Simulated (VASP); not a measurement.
Wanted: the native input for a VASP 6.6.1 run.

```
Task                   : single point
Functional             : PBE
Potentials or basis    : VASP PAW PBE potentials, release 64 (Nb_sv, Co)
Cutoff                 : 520 eV
k mesh                 : 7 × 7 × 7
Occupations            : fermi-dirac, width 0.05 eV
Spin                   : collinear spin, ferromagnetic start
Starting moments       : [0.0, 0.0, 2.0, 2.0, 2.0, 2.0] μB
Further INCAR settings : ALGO = Normal; EDIFF = 1e-07; NBANDS = 44
```

The structure of NbCo2 lies in POSCAR:

```
NbCo2
1.0
    0.0000000000      3.3870000000      3.3870000000
    3.3870000000      0.0000000000      3.3870000000
    3.3870000000      3.3870000000      0.0000000000
Nb Co
2 4
Direct
    0.7500000000      0.7500000000      0.7500000000
    0.5000000000      0.5000000000      0.5000000000
    0.1250000000      0.6250000000      0.1250000000
    0.1250000000      0.1250000000      0.6250000000
    0.6250000000      0.1250000000      0.1250000000
    0.1250000000      0.1250000000      0.1250000000
```

The input as run:

INCAR

```
ALGO = Normal
EDIFF = 1E-7
ENCUT = 520
GGA = PE
ISIF = 2
ISMEAR = -1
ISPIN = 2
LASPH = True
LCHARG = False
LMAXMIX = 4
LORBIT = 11
LREAL = False
LWAVE = False
MAGMOM = 0 0 2 2 2 2
NBANDS = 44
NELM = 120
PREC = Accurate
SIGMA = 0.05
```

KPOINTS

```
k-points
0
Gamma
  7 7 7
```

Potentials or basis: VASP PAW PBE potentials, release 64 (Nb_sv, Co).

Launch:

```sh
$ cat potpaw_PBE.64/Nb_sv/POTCAR potpaw_PBE.64/Co/POTCAR > POTCAR
$ mpirun -np 1 vasp_std > vasp.out
```

It gave:

```yaml
Pressure: -5.0 GPa
Band_gap_on_the_k_mesh: none (metal or under the smearing width)
Net_moment: 0.88 μB per cell
Site_moments: Nb -0.03; Co +0.24 μB
Valence_electrons_inside_the_program's_atomic_spheres: Nb 10.56; Co 8.38
```

It took 6.8 min on 1 thread of AMD EPYC 7R43 64-Core Processor (Zen 3) (shared host), peak memory 0.26 GiB.
